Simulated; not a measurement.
## Rigid cleavage in TaRu

Computed with an electronic-structure code, DFT PBEsol, scalar-relativistic, plane waves, PAW. Cutoff 420 eV, Γ-centred 19×19×6 k-points, Gaussian smearing of 0.15 eV. Spin–orbit coupling is left out, which can shift energies with elements as heavy as these. No spin polarisation. Energies are free energies at this smearing, counted from the undisturbed cell; pressure is positive in compression.

Zero of the scan (relaxed at this level; with this scan's settings it stands at -0.2 GPa; it needn't be the usual structure):

```
Ta Ru
1.0
    -2.13774    2.13824    0.00000
    -2.13774   -2.13824    0.00000
     0.00000    0.00000   10.16992
Ta Ru
3 3
Direct
  0.50000 0.50000 0.91667
  0.50000 0.50000 0.25000
  0.50000 0.50000 0.58333
  0.00000 0.00000 0.75000
  0.00000 0.00000 0.08333
  0.00000 0.00000 0.41667
```

The cut lies on the cell's a–b face, a (0 0 1) plane (indices in the standard cell, whose axes needn't be the Cartesian ones shown) of area 9.14 Å², between layers 1.69 Å apart. Vector c is lengthened by d along the normal with the atoms' Cartesian places fixed: one unrelaxed cut a cell. The cell is metallic on the mesh throughout.

| d (Å) | energy (J/m²) | traction dE/dd (GPa) |
| --- | --- | --- |
| -0.30 | ? | ? |
| 0.00 | 0.00 | 0.4 |
| 0.25 | 0.30 | 21.6 |
| 0.50 | 1.00 | 33.3 |
| 1.00 | 2.86 | 37.6 |
| 2.00 | 5.66 | 17.8 |
| 3.00 | ? | ? |
| 6.00 | 7.16 | 0.0 |

(1) Give the withheld values.

Results:

(1) energy (J/m²) at d (Å) = -0.30: 0.59; traction dE/dd (GPa) at d (Å) = -0.30: -45.7; energy (J/m²) at d (Å) = 3.00: 6.76; traction dE/dd (GPa) at d (Å) = 3.00: 5.9.

Run times: 9 of the runs behind this (PBEsol single point; inputs of 6 atoms) took 32 to 84 s of wall time each (median 58 s), on 2 threads of Intel Xeon Platinum 8375C (Ice Lake) or Intel Xeon Platinum 8488C (Sapphire Rapids). Launch command: `dft run input.yaml --threads 2 --pin off --max-ram 5120MiB --backend cpu --events-out ev --progress --plain --runs-dir out`. The hosts were shared, and the program was a development build.
